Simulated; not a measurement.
# GdSF: what the numbers say

**The experiment.** The Crystallography Open Database holds a cell as deposited of tetragonal GdSF (space group P4/nmm), temperature not stated (2001): a, c = 3.830, 6.853 Å, 16.75 Å³/atom.

The computed numbers are results of PBE, scalar-relativistic (collinear spin) in a plane-wave PAW code at 420 eV, Γ-centred 8×8×4 mesh, 0.05 eV Gaussian smearing. The datasets are the program's generated set soft_2.

The chain of runs began from a cell as deposited in COD, expanded in volume.

The relaxed structure (symmetry read at 0.01 Å). The structure is tetragonal, space group P4/nmm (No. 129). The conventional cell has a = 3.849 Å, b = 3.849 Å, c = 6.916 Å, α = 90.00°, β = 90.00°, γ = 90.00°. Gd (site symmetry 4mm) has 4 F at 2.50 Å and 5 S at 2.86 Å as nearest neighbours. S (site symmetry 4mm) has 5 Gd at 2.86 Å and 4 F at 3.12 Å as nearest neighbours. F (site symmetry -4m2) is surrounded by 4 Gd at 2.50 Å and 4 F at 2.72 Å. (Shells end 15 % past the nearest neighbour.)

**Question.** Should it be a metal or an insulator?

**Answer.** Formal charges Gd³⁺, S²⁻, F⁻ leave Gd³⁺ with an open 4f⁷ shell. A part-filled shell gives a gap only if something splits it: here on each such atom exchange fills one spin channel and leaves the other empty, so the half-filled shell acts almost as a closed one, and the gap is 1.10 eV.

**Question.** What kind of gap is it?

**Answer.** It is direct, 1.10 eV. Within 0.6 eV of the edges the projected states are 81 % S 3p at the top of the valence band and 97 % Gd 4f at the bottom of the conduction band. Without a U the empty f levels lie too low, so this edge is partly the functional's doing; with a U it could pass to the Gd d band and the gap widen.

**Question.** What moment should the f shell carry?

**Answer.** Hund's first rule gives Gd³⁺ with 7 f electrons 7 unpaired spins, a spin moment of 7 μB; the run has 6.86 μB on Gd (atomic spheres) and 7.13 f electrons on orthogonalised orbitals. The moment is close to the ion's, so in this run the shell is localised and nearly fully polarised.

**Question.** How ionic is it?

**Answer.** Bader charges against formal ones: Gd +2.00 (+3), S −1.19 (−2), F −0.81 (−1). The cations give up 67 % of the formal charge; Bader charges stay under formal ones because the anions' density reaches into the cations' basins.

**Question.** How stiff is it, in energy terms?

**Answer.** B0·V0 = 100.1 GPa × 17.08 Å³ = 10.67 eV/atom sets the scale: near the minimum ΔE ≈ ½ B0 V0 x², with x = V/V0 − 1, and a pressure of 1.0 GPa squeezes the volume by about 1 %. At the ends of the curve: x = −5.5 % predicts 16.2 meV/atom and the run gives 17.9; x = +10.0 % predicts 53.3 meV/atom and the run gives 45.0. The curve is steeper than the parabola on the compressed side and flatter on the expanded side: the bulk modulus rises with pressure.

**Question.** Which Debye temperature follows from the elastic moduli?

**Answer.** K = 100 GPa and G = 50 GPa (Hill). With a density of 6.750 g/cm³ (mean mass 69.4 u, 17.08 Å³/atom), K = 100.2 and G = 50.0 GPa from the unrounded constants, v_l = √((K + 4G/3)/ρ) = 4970 m/s and v_t = √(G/ρ) = 2720 m/s. The mean [(1/v_l³ + 2/v_t³)/3]^(−1/3) is 3030 m/s, and θ_D = (ħ/k_B)(6π²/V)^(1/3) v_m ≈ 350 K, with V the volume an atom.

All results together:

```
Volume                                                : 17.08 Å³/atom
Band gap                                              : 1.10 eV
Smallest direct gap                                   : 1.10 eV (over both spins)
Magnetic state                                        : ferromagnetic
Site spin moments                                     : Gd 6.86 μB
Spin moment of the cell                               : 14.00 μB
Bader charges                                         : Gd 2.00; S -1.19; F -0.81 e
f electrons (orthogonalised atomic orbitals)          : Gd 7.13
Formation energy from the elements (0 K, uncorrected) : -2.98 eV/atom
Bulk modulus (Birch–Murnaghan)                        : 100 GPa
Pressure derivative B0′                               : 4.4
Shear modulus (Hill)                                  : 50 GPa
Young's modulus                                       : 129 GPa
Poisson's ratio                                       : 0.29
Elastically stable                                    : yes
```

**Against experiment.** PBE gives 3.849, 6.916 Å and 17.08 Å³/atom, +2.0 % in volume (+0.7 % in length) from the database's cell. PBE usually overestimates volumes by a few per cent.

Semilocal functionals without a U place occupied f levels too high and empty ones too low, so gaps that touch them come out too small. For elements this heavy, spin–orbit coupling would shift levels and gaps; it isn't included here. The run wasn't fully tested for a lower electronic state. Site moments are of spin, integrated over atomic spheres.

Cost: 9 of the runs behind this (inputs of 6 atoms) needed 31 s to 5.4 min of wall time each (median 36 s), on 4 threads of Arm Neoverse V2. Of these: PBE fixed-volume relaxation (7 runs), 31 to 37 s each; PBE elastic-constant run, 5.4 min. Launch command: `dft run input.yaml --threads 4 --pin off --max-ram 8192MiB --backend cpu --events-out ev --progress --plain --runs-dir out`. This isn't a like-for-like benchmark. The hosts were shared with other jobs. The program was a development build.
